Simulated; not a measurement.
Wires are cut from relaxed bulk ZrS (Fm-3m, 17.87 Å³/atom, gap on the mesh 0.00 eV); atoms and period are relaxed, and energies count from that bulk.

All numbers below come from DFT PBE, scalar-relativistic, plane waves, PAW.

Plane waves to 420 eV, a k mesh through Γ of 1×1×6 on the computed 20-atom cell and Gaussian smearing (0.05 eV); no spin polarisation.

Start ([111] wire, 20 host atoms a period):

```
CELL_PARAMETERS angstrom
15.40000 0.00000 0.00000
0.00000 13.00000 0.00000
0.00000 0.00000 9.05606
ATOMIC_POSITIONS crystal
Zr 0.56930 0.50000 0.00000
Zr 0.29209 0.50000 0.66667
S 0.70791 0.50000 0.16667
S 0.43070 0.50000 0.83333
Zr 0.43070 0.50000 0.33333
Zr 0.70791 0.50000 0.66667
S 0.29209 0.50000 0.16667
S 0.56930 0.50000 0.50000
Zr 0.36139 0.35780 0.00000
Zr 0.63861 0.35780 0.33333
Zr 0.50000 0.64220 0.66667
S 0.50000 0.35780 0.16667
S 0.36139 0.64220 0.50000
S 0.63861 0.64220 0.83333
Zr 0.36139 0.64220 0.00000
Zr 0.63861 0.64220 0.33333
Zr 0.50000 0.35780 0.66667
S 0.50000 0.64220 0.16667
S 0.36139 0.35780 0.50000
S 0.63861 0.35780 0.83333
```

**Question.** What does the relaxation give?

**Answer.** The free energy falls by 276 meV/atom.

```
excess energy (eV per host atom)                      : 0.667
line energy (eV/Å)                                    : 1.471
period (Å)                                            : 9.072
gap on the mesh (eV)                                  : 0
highest filled level or Fermi level under vacuum (eV) : 3.40
```

Relaxed structure:
```
CELL_PARAMETERS angstrom
15.40000 0.00000 0.00000
0.00000 13.00000 0.00000
0.00000 0.00000 9.07241
ATOMIC_POSITIONS crystal
Zr 0.56838 0.50000 0.99488
Zr 0.31608 0.50000 0.66785
S 0.72070 0.50000 0.12641
S 0.43595 0.50000 0.83674
Zr 0.43162 0.50000 0.33846
Zr 0.68392 0.50000 0.66548
S 0.27930 0.50000 0.20693
S 0.56405 0.50000 0.49659
Zr 0.36623 0.39501 0.03026
Zr 0.63377 0.39501 0.30307
Zr 0.50000 0.62288 0.66667
S 0.50000 0.34561 0.16667
S 0.36260 0.64621 0.51133
S 0.63740 0.64621 0.82200
Zr 0.36623 0.60499 0.03026
Zr 0.63377 0.60499 0.30307
Zr 0.50000 0.37712 0.66667
S 0.50000 0.65439 0.16667
S 0.36260 0.35379 0.51133
S 0.63740 0.35379 0.82200
```

Each run keeps its start's symmetry and one magnetic start, so lower states can exist.

The run took 2.5 min on 4 threads of Intel(R) Xeon(R) 6975P-C (Granite Rapids), with other jobs on the host, peak memory 4.5 GiB.